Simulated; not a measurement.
A plane-wave DFT run (scalar-relativistic PAW potentials unless the input names others): input and command.

```yaml
crystal:
  lattice:
    - [1.25001627, -1.25001627, 0.0]
    - [1.25001627, 0.0, -1.25001627]
    - [5.60628287, 5.60628287, 5.60628287]
  atoms:
    - { symbol: C, position: [0.6666666667, 0.6666666667, 0.2415773508] }
    - { symbol: C, position: [0.0, 0.0, 0.0929326604] }
    - { symbol: C, position: [0.3333333333, 0.3333333333, 0.3902220411] }
    - { symbol: C, position: [0.6666666667, 0.6666666667, 0.6875114218] }
    - { symbol: C, position: [1.0, 1.0, 0.5388667315] }
    - { symbol: C, position: [0.3333333333, 0.3333333333, 0.8361561122] }
    - { symbol: C, position: [0.6666666667, 0.6666666667, 0.3530608685] }
    - { symbol: C, position: [1.0, 1.0, 0.2044161782] }
    - { symbol: C, position: [0.3333333333, 0.3333333333, 0.5017055589] }
    - { symbol: C, position: [0.6666666667, 0.6666666667, 0.7989949396] }
    - { symbol: C, position: [0.0, 0.0, 0.6503502493] }
    - { symbol: C, position: [0.3333333333, 0.3333333333, 0.0557714878] }
basis:
  ecutwfc: 420
kpoints:
  mp_grid: { grid: [10, 10, 2] }
hamiltonian:
  xc: pbe
scf:
  occupations: { method: gaussian, width: 0.05 }
  max_iter: 75
output:
  forces: true
  eigenvalues: true
  stress: true
```

```bash
dft run input.yaml --threads 2 --pin off --max-ram 5120MiB --backend cpu --events-out ev --progress --plain --runs-dir out
```

Abridged log:
```
Pseudopotentials: kind: paw
Pseudopotential: C, paw, valence charge 4, recommended cutoff 420 eV (normal)
Functional definition: PBE
Crystal: 12 atoms, lattice volume = 26.280 Å³
Basis set: ecut = 420 eV, 471 PW (Γ), exchange–correlation on 24×24×144 points (8 copies of the dense FFT grid, shifted against one another)
Bands: 36, of which v1, the nominal top of the filled ones, is band 24 counted from 1 (23 counted from 0)
Symmetry: 12 space group operations
Space group: P-3m1 (ITA 164), of the structure as read, at distance tolerance 3.0e-5 Å
k-points: 28 of 200
Initial density: superposition of atomic densities (neutral atoms: chi_scale 0, normalization atom), corrected by the library's trained network
Initial wavefunctions: pseudopotential atomic-orbital guess
Functional: x = pbe(κ = 0.804, μ = 0.21951497), c = pbe(β = 0.06672455)
SCF iter   1: F=—  HF=-3130.638709 eV  |F-HF|=—  |Δ(HF+E_count)|=         —  Δρ=1.33e0  dr2=7.77e3  ethr=1.77e-3  ⟨swp⟩=17.5  Hψ=10336  notcnv=0  defer=48
SCF iter   2: F=—  HF=-2862.930569 eV  |F-HF|=—  |Δ(HF+E_count)|=    2.68e2  Δρ=4.07e-1  dr2=1.05e2  ethr=1.77e-3  ⟨swp⟩=11.7  Hψ=5806  notcnv=0  defer=177
SCF iter   3: F=—  HF=-2838.436467 eV  |F-HF|=—  |Δ(HF+E_count)|=    2.45e1  Δρ=1.56e-1  dr2=5.32e1  ethr=1.77e-3  ⟨swp⟩=11.6  Hψ=5642  notcnv=0  defer=115
SCF iter   4: F=—  HF=-2835.685582 eV  |F-HF|=—  |Δ(HF+E_count)|=    2.75e0  Δρ=6.92e-2  dr2=4.17e0  ethr=1.77e-3  ⟨swp⟩=8.3  Hψ=3008  notcnv=0  defer=147
SCF iter   5: F=—  HF=-2835.236884 eV  |F-HF|=—  |Δ(HF+E_count)|=   4.49e-1  Δρ=2.31e-2  dr2=6.04e-1  ethr=1.77e-3  ⟨swp⟩=7.6  Hψ=2687  notcnv=0  defer=127
SCF iter   6: F=—  HF=-2835.170800 eV  |F-HF|=—  |Δ(HF+E_count)|=   6.61e-2  Δρ=7.71e-3  dr2=1.98e-1  ethr=1.26e-3  ⟨swp⟩=5.1  Hψ=1735  notcnv=0  defer=126
SCF iter   7: F=—  HF=-2835.150196 eV  |F-HF|=—  |Δ(HF+E_count)|=   2.06e-2  Δρ=4.55e-3  dr2=8.73e-2  ethr=4.13e-4  ⟨swp⟩=5.4  Hψ=1659  notcnv=0  defer=124
SCF iter   8: F=—  HF=-2835.140534 eV  |F-HF|=—  |Δ(HF+E_count)|=   9.66e-3  Δρ=2.61e-3  dr2=3.11e-2  ethr=1.82e-4  ⟨swp⟩=5.2  Hψ=1641  notcnv=0  defer=125
SCF iter   9: F=—  HF=-2835.136632 eV  |F-HF|=—  |Δ(HF+E_count)|=   3.90e-3  Δρ=1.42e-3  dr2=9.17e-3  ethr=6.48e-5  ⟨swp⟩=4.4  Hψ=1455  notcnv=0  defer=120
SCF iter  10: F=—  HF=-2835.134995 eV  |F-HF|=—  |Δ(HF+E_count)|=   1.64e-3  Δρ=1.77e-4  dr2=8.49e-5  ethr=1.91e-5  ⟨swp⟩=5.1  Hψ=1831  notcnv=0  defer=120
SCF iter  11: F=—  HF=-2835.134929 eV  |F-HF|=—  |Δ(HF+E_count)|=   6.56e-5  Δρ=5.77e-5  dr2=4.31e-6  ethr=1.77e-7  ⟨swp⟩=3.1  Hψ=1891  notcnv=0  defer=112
SCF iter  12: F=-2835.134929 eV  HF=-2835.134929 eV  |F-HF|=6.02e-8  |Δ(HF+E_count)|=   6.50e-7  Δρ=1.48e-5  dr2=7.37e-8  ethr=2.08e-10  ⟨swp⟩=25.1  Hψ=11885  notcnv=0
SCF 1 converged in 12 iterations: F = -2835.134929 eV  dr2 = 7.37e-8
SCF converged after 12 iterations
Free energy (F): -2835.134929 eV
Harris-Foulkes:  -2835.134929 eV  (|F-HF|=6.02e-8)
Internal energy: -2835.134284 eV  (E = F + TS)
E sigma→0 (E₀):  -2835.134606 eV
Entropy (-TS):   -0.000645 eV (-0.054 meV/atom)
Fermi energy:    38.078907 eV
--- Forces (eV/Å), atoms counted from 1 ---
  atom   1  C     -0.27695937    -0.27695937    -0.27695937
  atom   2  C     -7.83136163    -7.83136163    -7.83136163
  atom   3  C     -0.00600288    -0.00600288    -0.00600288
  atom   4  C     -0.39778320    -0.39778320    -0.39778320
  atom   5  C     -0.01978404    -0.01978404    -0.01978404
  atom   6  C     21.97916817    21.97916817    21.97916817
  atom   7  C      0.01978404     0.01978404     0.01978404
  atom   8  C      0.39778320     0.39778320     0.39778320
  atom   9  C      0.00600288     0.00600288     0.00600288
  atom  10  C      7.83136163     7.83136163     7.83136163
  atom  11  C      0.27695937     0.27695937     0.27695937
  atom  12  C    -21.97916817   -21.97916817   -21.97916817
--- Stress (GPa, compression-positive) ---
     2466.925221    -137.129621    -137.129621
     -137.129621    2466.925221    -137.129621
     -137.129621    -137.129621    2466.925221
  P = ⅓ Tr σ = 2466.9252 GPa (24669.252 kbar)
```

Q: The run was meant for a cell not far from equilibrium. What should be changed?

A: The fault is a lattice far too small (lattice vectors times 0.700). Setting it back cures it. The run converged all the same, with an energy at zero smearing 14.2 eV/atom above the reference's, pressure 2466.93 GPa, largest force 38.069 eV/Å, no gap on the mesh, so convergence alone doesn't show that an input is right. A reference run of the cell with lattice vectors 1.7857 -1.7857 0.0000; 1.7857 0.0000 -1.7857; 8.0090 8.0090 8.0090 Å and the atoms in their places converged with pressure -5.83 GPa, largest force 3.818 eV/Å, gap on the mesh 0.45 eV.

It took 1.2 s on 2 threads of Intel(R) Xeon(R) 6975P-C (Granite Rapids) (shared host), peak memory 0.35 GiB.